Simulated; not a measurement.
Crystal: EuMg2Bi2.

```
Bi Eu Mg
1.0
     4.77160    0.00000    0.00000
    -2.38580    4.13233    0.00000
     0.00000    0.00000    7.83650
Bi Eu Mg
2 1 2
Direct
  0.33333 0.66667 0.75008
  0.66667 0.33333 0.24992
  0.00000 0.00000 0.00000
  0.33333 0.66667 0.37240
  0.66667 0.33333 0.62760
```

Base run:

| Item | Value |
| --- | --- |
| Program | unnamed code |
| Functional | r2SCAN |
| Potentials or basis | built-in PAW |
| Cutoff | 500 eV (not typed: the program's choice for these potentials) |
| k mesh | 5 × 5 × 3 |
| Occupations | fermi-dirac, width 0.05 eV |
| Spin | collinear spin, ferromagnetic start |
| Starting moments | [0.0, 0.0, 7.0, 0.0, 0.0] μB |

Its results: band gap on the k mesh 0.25 eV, indirect (least direct gap 0.33 eV); pressure 0.6 GPa; net moment 7.00 μB per cell; site moments Bi -0.02; Eu +6.95; Mg -0.01 μB; largest force 0.030 eV/Å.

Task: The run is repeated on the same cell with these changes: hubbard terms from none to Eu f U = 2 eV; hubbard projectors from none to ortho-atomic (the default). What comes out?

Result: Band gap on the k mesh 0.64 eV, indirect (least direct gap 0.72 eV); pressure 0.7 GPa; net moment 7.00 μB per cell; site moments Bi -0.02; Eu +6.97; Mg -0.01 μB; largest force 0.015 eV/Å.

The U term pushes filled and empty states of the shell apart.

Caveats: the magnetic or orbital state may not be the lowest; odd divisions of the mesh miss points on the zone boundary, where band edges often lie, so the gap on the mesh can be too wide; spin-orbit coupling is left out, which as a rule narrows the gap of such compounds by several tenths of an eV; the PAW data sets come from PBE, with cores solved anew for the run's functional, which leaves a small shift of forces and pressure; the density of states is complete only up to the lowest level of the last band computed; without U or exact exchange the f levels are misplaced, which can close gaps and shift moments and volumes (some runs).

A k mesh can miss the band edges.

Run times: of two timed runs behind this (inputs of 5 atoms), the shorter took 42 s of wall time and the longer 50 s, on 2 threads of Arm Neoverse V1. Launch command: `dft run input.yaml --threads 2 --pin off --max-ram 5632MiB --backend cpu --events-out ev --progress --plain --runs-dir out`. The hosts were shared, so the times are rough. The program was a development build.
